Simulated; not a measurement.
The system is TiTeSe.

```xyz
3
Lattice="3.6851 0.0000 0.0000 -1.8426 3.1914 0.0000 0.0000 0.0000 6.6348" Properties=species:S:1:pos:R:3 pbc="T T T"
Te    1.8426    1.0638    1.6698
Se    0.0000    2.1276    5.1062
Ti    0.0000    0.0000    6.4935
```

The cell comes from a database or a generator and needn't be the stable form of this composition.

Base run:

- Program: an electronic-structure code
- Functional: r2SCAN
- Potentials or basis: built-in PAW
- Cutoff: 500 eV (not typed: the program's choice for these potentials)
- k mesh: 8 × 8 × 4
- Occupations: fermi-dirac, width 0.05 eV
- Spin: no spin polarisation

Its results: band gap on the k mesh none (metal or under the smearing width); pressure -0.1 GPa; largest force 0.019 eV/Å.

Problem. The run is repeated on the same cell with these changes: functional from r2SCAN to LDA; cutoff from 500 eV (not typed: the program's choice for these potentials) to 420 eV (not typed: the program's choice for these potentials). What comes out?

Solution. Band gap on the k mesh none (metal or under the smearing width); pressure -4.6 GPa; largest force 0.318 eV/Å.

Caveats: spin-orbit coupling is left out, which moves the levels of the heavy elements; the PAW data sets come from PBE, with cores solved anew for the run's functional, which leaves a small shift of forces and pressure.

Wall time of the runs with 3 atoms in the input: LDA band structure, 18 s; r2SCAN band structure, 28 s. They ran on 2 threads of AMD EPYC 7R43 (Zen 3). Launch command: `dft run input.yaml --threads 2 --pin off --max-ram 5632MiB --backend cpu --events-out ev --progress --plain --runs-dir out`. The times give a sense of scale, and aren't a controlled comparison. The hosts were shared with other jobs. The program was a development build.
